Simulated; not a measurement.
LuSi2Ru2:

```
Lu Ru Si
1.0
    -2.06785    2.06785    4.70845
     2.06785   -2.06785    4.70845
     2.06785    2.06785   -4.70845
Lu Ru Si
1 2 2
Direct
  0.00000 0.00000 0.00000
  0.25000 0.75000 0.50000
  0.75000 0.25000 0.50000
  0.62200 0.62200 0.00000
  0.37800 0.37800 0.00000
```

- Program: an electronic-structure code
- Task: single point
- Functional: PBE
- Potentials or basis: built-in PAW
- Cutoff: 420 eV (not typed: the program's choice for these potentials)
- k mesh: 9 × 9 × 9
- Occupations: fermi-dirac, width 0.05 eV
- Spin: no spin polarisation

On this cell: pressure 1.1 GPa; largest force 1.492 eV/Å; band gap on the k mesh none (metal or under the smearing width).

The same run follows on a disturbed copy (atoms moved at random, drawn with an rms of 0.05 Å):

```
Lu Ru Si
1.0
    -2.06785    2.06785    4.70845
     2.06785   -2.06785    4.70845
     2.06785    2.06785   -4.70845
Lu Ru Si
1 2 2
Direct
  0.00289 0.00992 0.00841
  0.25488 0.74740 0.50642
  0.76001 0.25089 0.50635
  0.61979 0.61889 0.99352
  0.36709 0.36710 0.97921
```

Task: What changes?

Result: The energy (extrapolated to zero smearing) moves by +9.4 meV/atom; pressure 1.6 GPa; largest force 1.608 eV/Å; band gap on the k mesh none (metal or under the smearing width).

Forces in eV/Å, atoms in the order of the input:
```
Lu  -0.269 -0.078 -0.082
Ru  -0.349 -0.438  0.270
Ru  -0.066 -0.791 -0.282
Si   0.182  0.450  1.358
Si   0.502  0.857 -1.265
```

Stress tensor (GPa, compression positive):
```
-0.62 -0.02  0.59
-0.02  1.18  0.71
 0.59  0.71  4.10
```

Caveats: forces of over 1 eV/Å show positions far from the minimum, so gaps and moduli don't describe the material at rest (some runs).

Of two timed runs behind this (PBE single point; inputs of 5 atoms), the shorter took 22 s of wall time and the longer 2.4 min, on 2 threads of Arm Neoverse N1. Launch command: `dft run input.yaml --threads 2 --pin off --max-ram 5120MiB --backend cpu --events-out ev --progress --plain --runs-dir out`. The hosts were shared, so the times are rough. The program was a development build.
